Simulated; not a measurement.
## Equation of state of Sb

```xyz
2
Lattice="3.3545 0.0000 0.0000 -1.6773 2.9051 0.0000 0.0000 0.0000 5.4702" Properties=species:S:1:pos:R:3 pbc="T T T"
Sb    0.0000    1.9367    1.3675
Sb    1.6773    0.9684    4.1026
```

Structure from Materials Project entry mp-80 (possibly hypothetical), not relaxed further.

Spin–orbit coupling is left out, though it moves levels of the heavy atoms by tenths of an eV or more.

Levels of theory: DFT, r2SCAN, all-electron LAPW, scalar-relativistic; DFT, r2SCAN, PAW with the program's default frozen-core files, scalar-relativistic.

For LAPW: a Γ-centred 13×13×7 k mesh, Fermi–Dirac smearing of 0.05 eV, basis error target 0.25 meV/atom, no spin polarisation. PAW takes a cutoff of 500 eV at this cell (files made with PBE, cores remade for this functional). The runs share mesh, smearing and spin set-up. Plane-wave (PAW) pressures include the program's estimate of the Pulay term.

The cell above is scaled evenly, with fractional coordinates and shape held.

| V/V(cell) | V (Å³/atom) | P, LAPW (GPa) | P, PAW (GPa) |
| --- | --- | --- | --- |
| 0.9500 | 25.321 | ? | ? |
| 0.9750 | 25.988 | 2.64 | 2.63 |
| 1.0000 | 26.654 | 0.91 | 0.90 |
| 1.0250 | 27.320 | -0.58 | -0.59 |
| 1.0500 | 27.987 | -1.87 | -1.88 |

**Question.** Fill in the row V/V(cell) = 0.9500.

**Answer.** P, LAPW (GPa) = 4.65, P, PAW (GPa) = 4.64.

**Question.** What do Birch–Murnaghan fits to the pressures give?

**Answer.** LAPW: V0 = 27.05 Å³/atom, B0 = 60 GPa, B0′ = 5.0; PAW: V0 = 27.05 Å³/atom, B0 = 60 GPa, B0′ = 4.9.

PAW's V0 lies -0.01 % from the all-electron value and its B0 0.0 %. With shape and internal coordinates held, B0 is an upper bound to the relaxed modulus.

Cost: 10 timed runs behind this (inputs of 2 atoms) took 6.4 to 25 s of wall time each (median 17 s), on one thread of Intel Xeon Platinum 8488C (Sapphire Rapids). Launch command: `dft run input.yaml --threads 1 --pin off --max-ram 2048MiB --backend cpu --events-out ev --progress --plain --runs-dir out`. The hosts were shared, so the times are rough. The program was a development build.
